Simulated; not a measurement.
**Ni3Pt under changes of volume**

One of the cells (11.904 Å³/atom); the others are scaled copies at fixed shape and fractional positions:

```
Pt Ni
1.0
     3.62457    0.00000    0.00000
     0.00000    3.62457    0.00000
     0.00000    0.00000    3.62457
Pt Ni
1 3
Direct
  0.00000 0.00000 0.00000
  0.50000 0.50000 0.00000
  0.00000 0.50000 0.50000
  0.50000 0.00000 0.50000
```

The cell comes from a database or a generator and needn't be the stable form of this composition.

| Quantity | Value |
| --- | --- |
| Program | unnamed code |
| Functional | PBEsol |
| Potentials or basis | built-in PAW |
| Cutoff | 420 eV (not typed: the program's choice for these potentials) |
| k mesh | 7 × 7 × 7 |
| Occupations | fermi-dirac, width 0.05 eV |
| Spin | collinear spin, ferromagnetic start |
| Starting moments | [0.0, 1.0, 1.0, 1.0] μB |

| volume (Å³/atom) | energy over the lowest point (meV/atom) | pressure (GPa) | moment (μB per cell) |
| --- | --- | --- | --- |
| 11.190 | 14.18 | 10.6 | 1.97 |
| 11.428 | ? | ? | ? |
| 11.666 | 0.00 | -0.5 | 2.04 |
| 11.904 | 4.39 | -5.0 | 2.08 |
| 12.143 | 15.22 | -9.1 | 2.13 |
| 12.381 | 31.68 | -12.6 | 2.20 |
| 12.619 | 52.99 | -15.7 | 2.29 |

What does the run at 11.428 Å³/atom give?

Energy over the lowest point 2.94 meV/atom; pressure 4.7 GPa; moment 2.01 μB per cell.

Worked out: A Birch-Murnaghan fit of order 3 (a polynomial in V^(-2/3)) to the other rows has its minimum at 11.64 Å³/atom with B0 = V·E''(V) = 244 GPa and B' = 5.4. It gives 2.92 meV/atom at 11.428 Å³/atom, against the run's 2.94, and -dE/dV = 4.7 GPa, against 4.7. A parabola through the other rows of the moment, of slope 0.124 μB per Å³/atom there, gives 2.00 μB, against the run's 2.01.

Energies are extrapolated to zero smearing.

Caveats: the PAW data sets come from PBE, with cores solved anew for the run's functional, which leaves a small shift of forces and pressure.

Cost: 7 timed runs behind this (PBEsol single point; inputs of 4 atoms) needed 5 to 5.9 s of wall time each (median 5.7 s), on one thread of Intel Xeon at 2.3 GHz. Launch command: `dft run input.yaml --threads 1 --pin off --max-ram 3584MiB --backend cpu --events-out ev --progress --plain --runs-dir out`. The hosts were shared, so the times are rough. The program was a development build.
